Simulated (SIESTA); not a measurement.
CrB2:

```xyz
3
Lattice="2.9700 0.0000 0.0000 -1.4850 2.5721 0.0000 0.0000 0.0000 3.0700" Properties=species:S:1:pos:R:3 pbc="T T T"
Cr    0.0000    0.0000    0.0000
B     1.4850    0.8574    1.5350
B     0.0000    1.7147    1.5350
```

| Property | Result |
| --- | --- |
| Program | SIESTA 5.4.2 |
| Task | single point |
| Functional | PBEsol |
| Potentials or basis | PseudoDojo 0.4 standard (PBEsol files) |
| Basis | DZP (energy shift 0.003 Ry; two zetas on semicore shells) |
| Grid cutoff | 800 Ry |
| Energy shift | 0.003 Ry |
| k mesh | 10 × 10 × 9 |
| Occupations | fermi-dirac, width 0.05 eV |
| Spin | collinear spin, ferromagnetic start |
| Starting moments | [3.0, 0.0, 0.0] μB |

On this cell: pressure -7.8 GPa; largest force under 0.003 eV/Å; net moment 1.30 μB per cell; site moments Cr +1.42; B -0.06 μB; band gap on the k mesh none (metal or under the smearing width).

The same run follows on a disturbed copy (atoms moved at random, drawn with an rms of 0.05 Å):

```
Cr B
1.0
     2.97000    0.00000    0.00000
    -1.48500    2.57210    0.00000
     0.00000    0.00000    3.07000
Cr B
1 2
Direct
  0.00986 0.02030 0.00282
  0.66741 0.34116 0.48486
  0.33311 0.65366 0.51382
```

**Question.** What changes?

**Answer.** The energy (extrapolated to zero smearing) moves by +21.6 meV/atom; pressure -7.3 GPa; largest force 1.355 eV/Å; net moment 1.28 μB per cell; site moments Cr +1.39; B -0.06 μB; band gap on the k mesh none (metal or under the smearing width).

Forces on the atoms (eV/Å):
```
Cr   0.039 -0.512 -0.081
B    0.570 -0.652  0.414
B   -0.609  1.163 -0.334
```

Stress tensor (GPa, compression positive):
```
 -0.98  -2.03   0.00
 -2.03  -6.74  -0.01
  0.00  -0.01 -14.12
```

Caveats: the basis of atomic orbitals isn't converged, which shifts pressures, moduli and gaps; a cell with one magnetic atom can't hold antiferromagnetic order, which such compounds often take.

Of two timed runs behind this (PBEsol single point; inputs of 3 atoms), the shorter took 11 min of wall time and the longer 12 min, on one thread of Arm Neoverse V1. Launch command: `siesta CrB2.fdf > CrB2.out 2>&1`. The hosts were shared with other jobs, which can slow a run.
